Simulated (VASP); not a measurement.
**MgSi2: equation of state with PBE**

Crystal: MgSi2.

```xyz
3
Lattice="3.7161 0.0000 0.0000 -1.8581 3.2183 0.0000 0.0000 0.0000 4.8442" Properties=species:S:1:pos:R:3 pbc="T T T"
Si    0.0000    2.1455    1.9205
Si    1.8581    1.0728    2.9236
Mg    0.0000    0.0000    0.0000
```

The cell comes from a database or a generator and needn't be the stable form of this composition.

* Program: VASP 6.6.1
* Task: equation of state
* Functional: PBE
* Potentials or basis: VASP PAW PBE potentials, release 64 (Si, Mg)
* Cutoff: 520 eV
* k mesh: 8 × 8 × 6
* Occupations: fermi-dirac, width 0.05 eV
* Spin: no spin polarisation

```
Equilibrium volume                        : 19.34 Å³/atom
Bulk modulus at fixed shape and positions : 71 GPa
Pressure derivative of the bulk modulus   : 4.2
```

Energy against volume, from the lowest point:
```csv
volume (Å³/atom),energy (meV/atom)
18.153,18.07
18.539,7.93
18.925,2.04
19.311,0.00
19.698,1.42
20.084,5.97
20.470,13.33
```

All runs of the series together: 3.7 min on 1 thread of Intel(R) Xeon(R) Platinum 8559C (Emerald Rapids), with other jobs on the host.

Caveat: the cell was scaled at fixed shape and fractional positions, which overstates the stiffness of a crystal with free parameters, most of all of layers and chains.
